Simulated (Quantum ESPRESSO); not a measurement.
A run of Quantum ESPRESSO 7.5:

Contents of pw.in:

```
&CONTROL
  calculation = 'scf'
  prefix = 'pwscf'
  outdir = './tmp'
  pseudo_dir = './pseudo'
  tprnfor = .true.
  tstress = .true.
  disk_io = 'nowf'
/
&SYSTEM
  ibrav = 0
  nat = 2
  ntyp = 2
  ecutwfc = 55
  ecutrho = 440
  nbnd = 21
  occupations = 'smearing'
  smearing = 'fd'
  degauss = 0.00367493
  nspin = 2
  starting_magnetization(1) = 0.3125
  starting_magnetization(2) = 0
/
&ELECTRONS
  conv_thr = 4d-10
  electron_maxstep = 120
  mixing_beta = 0.3
/
ATOMIC_SPECIES
Sm   150.3600 Sm.paw.z_16.atompaw.wentzcovitch.v1.2.upf
O     15.9990 O.pbe-n-kjpaw_psl.0.1.UPF
CELL_PARAMETERS angstrom
   0.0000000000    2.5160000000    2.5160000000
   2.5160000000    0.0000000000    2.5160000000
   2.5160000000    2.5160000000    0.0000000000
ATOMIC_POSITIONS crystal
Sm    -0.0095950000    0.0026250000    0.0141550000
O      0.5115660000    0.4868100000    0.4895850000
K_POINTS automatic
9 9 9 0 0 0
```

Potentials or basis: SSSP 1.3 efficiency PBE.

Launch:

```sh
$ OMP_NUM_THREADS=1 pw.x -in pw.in > pw.out
```

Hardware: 1 thread of Arm Neoverse V1 (shared host).

Task: Estimate the wall time of this run.

Result: It took 15 min on 1 thread of Arm Neoverse V1 (shared host), peak memory 0.7 GiB. Counts: scf iterations 29, bands 21, k points 365, g dense 33487.
